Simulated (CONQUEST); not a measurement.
Si2W:

```xyz
6
Lattice="3.2138 0.0000 0.0000 0.0000 3.2138 0.0000 0.0000 0.0000 7.8299" Properties=species:S:1:pos:R:3 pbc="T T T"
W     0.0000    0.0000    0.0000
W     1.6069    1.6069    3.9150
Si    0.0000    0.0000    5.2092
Si    1.6069    1.6069    1.2943
Si    0.0000    0.0000    2.6207
Si    1.6069    1.6069    6.5356
```

- Program: CONQUEST 1.3
- Task: single point
- Functional: PBEsol
- Potentials or basis: PseudoDojo NC PBEsol, DZP, grid cutoff 120 Ha
- k mesh: 8 × 8 × 4
- Occupations: fermi-dirac, width 0.05 eV
- Spin: no spin polarisation

On this cell: pressure 1.7 GPa; largest force 0.035 eV/Å; band gap on the k mesh none (metal or under the smearing width).

The same run follows on a disturbed copy (atoms moved at random, drawn with an rms of 0.05 Å):

```xyz
6
Lattice="3.2138 0.0000 0.0000 0.0000 3.2138 0.0000 0.0000 0.0000 7.8299" Properties=species:S:1:pos:R:3 pbc="T T T"
W     1.6032    1.6485    3.9088
W     3.2101    0.0416    7.8238
Si    1.5746    1.6658    1.2787
Si    3.1815    0.0589    5.1936
Si    1.5321    1.5967    6.5600
Si    3.1390    3.2036    2.6451
```

Task: What changes?

Result: The energy (extrapolated to zero smearing) moves by +15.3 meV/atom; pressure 2.7 GPa; largest force 0.950 eV/Å; band gap on the k mesh none (metal or under the smearing width).

Forces in eV/Å, atoms in the order of the input:
```
W   -0.579 -0.211  0.205
W   -0.579 -0.211  0.205
Si   0.026 -0.308  0.371
Si   0.026 -0.308  0.371
Si   0.551  0.513 -0.580
Si   0.551  0.513 -0.580
```

Stress tensor (GPa, compression positive):
```
 2.37  0.46 -0.42
 0.46  2.57 -0.55
-0.42 -0.55  3.04
```

Caveats: the box holds several primitive cells, so bands are folded and the points are those of the box's own zone; the basis of atomic orbitals isn't converged, which shifts pressures, moduli and gaps.

Of two timed runs behind this (PBEsol single point), the shorter needed 2 min of wall time and the longer 2.2 min, on one thread of Intel Xeon Platinum 8488C (Sapphire Rapids). Launch command: `OMP_NUM_THREADS=1 Conquest`. The hosts were shared with other jobs.
